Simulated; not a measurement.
How much do the gradients of Rb₃HS₂O₈ depend on the method?

Cell: a Materials Project structure (computed, not necessarily an observed phase).

```cif
data_Rb3HS2O8
_symmetry_space_group_name_H-M 'C2/c'
_symmetry_Int_Tables_number 15
_cell_length_a 14.9997
_cell_length_b 5.8790
_cell_length_c 10.0628
_cell_angle_alpha 90.000
_cell_angle_beta 102.774
_cell_angle_gamma 90.000
loop_
_atom_site_label
_atom_site_type_symbol
_atom_site_symmetry_multiplicity
_atom_site_Wyckoff_symbol
_atom_site_fract_x
_atom_site_fract_y
_atom_site_fract_z
Rb1 Rb 8 f 0.6918 0.2749 0.1522
Rb5 Rb 4 e 0.5000 0.2530 0.7500
H H 4 b 0.5000 0.0000 0.5000
S S 8 f 0.3841 0.7818 0.5354
O13 O 8 f 0.8724 0.0684 0.6026
O17 O 8 f 0.3471 0.7710 0.3881
O21 O 8 f 0.4874 0.1757 0.0559
O25 O 8 f 0.3462 0.0248 0.0959
```

One atom of each set is listed; the run and its k-mesh use a cell of 28 atoms with edges of 8.06, 8.06, 10.06 Å.

First run. Method: Kohn–Sham DFT, PBE, plane waves and PAW, scalar-relativistic, 420 eV cutoff, Γ-centred 4×4×2 k-points, Fermi–Dirac smearing 0.02 eV.

| site | V_zz (10²¹ V/m²) | η |
| --- | --- | --- |
| Rb1 | 2.50 | 0.40 |
| Rb5 | -3.51 | 0.04 |
| H | 0.41 | 0.85 |
| S | 3.35 | 0.15 |
| O13 | 12.24 | 0.04 |
| O17 | 12.38 | 0.04 |
| O21 | 13.08 | 0.56 |
| O25 | 12.34 | 0.05 |

Second run. The same atoms and settings, except that the functional is r2SCAN and the cutoff is 500 eV.

(1) What does the second run give?

## Answers

(1) 

```json
{"site": "Rb1", "V_zz": "2.59", "η": "0.38", "change of V_zz": "+0.09"}
{"site": "Rb5", "V_zz": "-3.82", "η": "0.05", "change of V_zz": "-0.31"}
{"site": "H", "V_zz": "-0.31", "η": "0.71", "change of V_zz": "–"}
{"site": "S", "V_zz": "3.60", "η": "0.15", "change of V_zz": "+0.25"}
{"site": "O13", "V_zz": "12.66", "η": "0.04", "change of V_zz": "+0.42"}
{"site": "O17", "V_zz": "12.81", "η": "0.04", "change of V_zz": "+0.43"}
{"site": "O21", "V_zz": "13.50", "η": "0.56", "change of V_zz": "+0.42"}
{"site": "O25", "V_zz": "12.77", "η": "0.05", "change of V_zz": "+0.43"}
```

The largest change of V_zz along a kept axis is on O17, from 12.38 to 12.81. In per cent, |V_zz| changes by +4 to +9 on Rb, +7 on S, +3 on O (all sites that start above 0.5). On H the largest principal value lies along another axis in the second run, so the two V_zz can't be compared directly.

Without spin–orbit coupling (the program notes it for Rb) the gradients can shift by some per cent, and by up to a factor of two, as the program warns.
For the first run: At this cell the PBE pressure is 6 GPa, so with PBE the cell would grow if it were relaxed. The entry's cell may itself be off. The largest force is 1.3 eV/Å, so the atoms aren't at the calculated equilibrium and relaxing them would move these values.
For the second run: The largest force is 0.5 eV/Å, so the atoms aren't at the calculated equilibrium and relaxing them would move these values.

Cost: of two timed runs behind this (inputs of 28 atoms), the shorter took 72 s of wall time and the longer 2.3 min, on one thread of Arm Neoverse V2. Launch command: `dft run input.yaml --threads 1 --pin off --max-ram 2560MiB --backend cpu --events-out ev --progress --plain --runs-dir out`. The hosts were shared with other jobs. The program was a development build.
